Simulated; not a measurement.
**Sensitivity of the gradients in B₆As to the input**

This input was run with an electronic-structure code:

```yaml
crystal:
  lattice:
    - [3.0684222178, 1.7715543934, 3.9649353976]
    - [-3.0684222178, 1.7715543934, 3.9649353976]
    - [0.0, -3.5431087869, 3.9649353976]
  atoms:
    - { symbol: B, position: [0.01528972, 0.01528972, 0.32487848] }
    - { symbol: B, position: [0.01528972, 0.32487848, 0.01528972] }
    - { symbol: B, position: [0.8218557, 0.27248649, 0.8218557] }
    - { symbol: B, position: [0.8218557, 0.8218557, 0.27248649] }
    - { symbol: B, position: [0.27248649, 0.8218557, 0.8218557] }
    - { symbol: B, position: [0.72751351, 0.1781443, 0.1781443] }
    - { symbol: B, position: [0.1781443, 0.72751351, 0.1781443] }
    - { symbol: B, position: [0.1781443, 0.1781443, 0.72751351] }
    - { symbol: B, position: [0.98471028, 0.67512152, 0.98471028] }
    - { symbol: B, position: [0.98471028, 0.98471028, 0.67512152] }
    - { symbol: B, position: [0.67512152, 0.98471028, 0.98471028] }
    - { symbol: B, position: [0.32487848, 0.01528972, 0.01528972] }
    - { symbol: As, position: [0.60055235, 0.60055235, 0.60055235] }
    - { symbol: As, position: [0.39944765, 0.39944765, 0.39944765] }
kpoints:
  mp_grid: { grid: [6, 6, 6] }
scf:
  occupations: { method: fermi_dirac, width: 2.0 }
  max_iter: 100
hamiltonian:
  xc: pbe
  pseudopotentials: { kind: paw, frozen_core: stored }
output:
  forces: true
  stress: true
  populations: true
  efg: { quadrupole_moments_barn: { B: 0.04059, As: 0.311 } }
```

```sh
dft run input.yaml --threads 1 --pin off --max-ram 3072MiB --backend cpu --events-out ev --progress --plain --runs-dir out
```

It converged. Of its output the block on the nuclei alone is shown, without the SCF iterations, energies, forces and stress (one atom of each set):

```
--- PAW observables at the nuclei: V_zz in 10²¹ V/m², potentials from the cell's mean, atoms counted from 1 ---
  atom   1  B  V_zz =    -0.623216   η = 0.4463   by run symmetry: allowed   C_q = -0.6117 MHz
            electrostatic potential = -325.719522 V   contact ρ = none
  atom   3  B  V_zz =    -0.233125   η = 0.9339   by run symmetry: allowed   C_q = -0.2288 MHz
            electrostatic potential = -325.905854 V   contact ρ = none
  atom  13  As V_zz =    +6.351591   η = 0.0000   by run symmetry: allowed   C_q = +47.7636 MHz
            electrostatic potential = -4514.780616 V   contact ρ = none
```

(1) Can these gradients be trusted, and how do they compare with a run on standard settings?

Results:

(1) No. Against the standard input the change is `scf.occupations`: {method: fermi_dirac, width: 0.05} → {method: fermi_dirac, width: 2.0}; `scf.max_iter`: not typed → 100. A site carries the number of its first atom; V_zz in 10²¹ V/m².

```csv
site,atom,V_zz standard,η standard,V_zz here,η here
B1,1,-1.30,0.25,-0.62,0.45
B3,3,0.30,0.62,-0.23,0.93
As,13,17.92,0.00,6.35,0.00
```

The largest change of V_zz along a kept axis is on As, from 17.92 to 6.35. In per cent, |V_zz| changes by -52 on B, -65 on As (all sites that start above 0.5). Where |V_zz| stays above 0.1 and the axes keep their order, η moves most on B1, from 0.25 to 0.45. On B3 the largest principal value lies along another axis in the second run, so the two V_zz can't be compared directly. At these positions the changed run has forces up to 1.2 eV/Å, so its atoms aren't at their own equilibrium. Its pressure is 23 GPa, against 1 GPa in the reference run. SCF iterations: 7 and 8. The changed input holds a smearing of electronvolts, so its numbers aren't properties of the crystal.

Of two timed runs behind this (inputs of 14 atoms), the shorter took 11 s of wall time and the longer 14 s, on one thread of Intel Xeon 6975P-C (Granite Rapids). The hosts were shared with other jobs. The program was a development build.
